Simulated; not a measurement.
Crystal: CuO.

```
Cu O
1.0
     1.99097   -2.15355    0.00000
     1.99097    2.15355    0.00000
     0.00000    0.00000    5.15593
Cu O
2 2
Direct
  0.50000 0.00000 0.00000
  0.00000 0.50000 0.50000
  0.50000 0.50000 0.25000
  0.50000 0.50000 0.75000
```

Measurements of this composition are mostly on another form, of space group No. 15.

| Item | Value |
| --- | --- |
| Program | unnamed code |
| Task | relaxation of cell and atoms |
| Functional | LDA |
| Potentials or basis | built-in PAW |
| Cutoff | 420 eV (not typed: the program's choice for these potentials) |
| k mesh | 9 × 9 × 5 |
| Occupations | fermi-dirac, width 0.05 eV |
| Spin | no spin polarisation |

At the start: volume 11.05 Å³/atom.

How do energy, volume and symmetry change on relaxing?

It ends after 11 steps and the volume is 10.27 Å³/atom (-7.1 %); space group P4_2/mmc (No. 131, to 0.05 Å).

The path:
| step | energy change (eV) | largest force (eV/Å) | volume (Å³) |
| --- | --- | --- | --- |
| 1 | 0.0000 | 0.0000 | 44.21 |
| 2 | -0.1047 | 0.0000 | 42.58 |
| 3 | -0.1459 | 0.0000 | 40.92 |
| 4 | -0.1469 | 0.0000 | 41.02 |
| 5 | -0.1469 | 0.0000 | 41.17 |
| 6 | -0.1358 | 0.0000 | 41.17 |
| 7 | -0.1367 | 0.0000 | 41.08 |
| 8 | -0.1368 | 0.0000 | 41.07 |
| 9 | -0.1364 | 0.0000 | 41.07 |
| 10 | -0.1365 | 0.0000 | 41.07 |
| 11 | -0.1365 | 0.0000 | 41.07 |

Final structure:
```
Cu O
1.0
     2.01457   -2.02204    0.00000
     2.01457    2.02204    0.00000
     0.00000    0.00000    5.04094
Cu O
2 2
Direct
  0.50000 0.00000 0.00000
  0.00000 0.50000 0.50000
  0.50000 0.50000 0.25000
  0.50000 0.50000 0.75000
```

Caveat: the plane-wave basis is chosen anew once the cell has moved, so the energies of steps on either side of that aren't comparable; the pressure holds a Pulay correction of +0.9 GPa for the finite cutoff; the run has no spin polarisation; the PAW data sets come from PBE, with cores solved anew for the run's functional, which leaves a small shift of forces and pressure.

Run time: the LDA cell relaxation behind this (4 atoms in its input) took 29 s of wall time on 2 threads of Arm Neoverse V1, with a peak memory of 0.37 GiB. Launch command: `dft run input.yaml --threads 2 --pin off --max-ram 5632MiB --backend cpu --events-out ev --progress --plain --runs-dir out`. The host was shared, and the program was a development build.
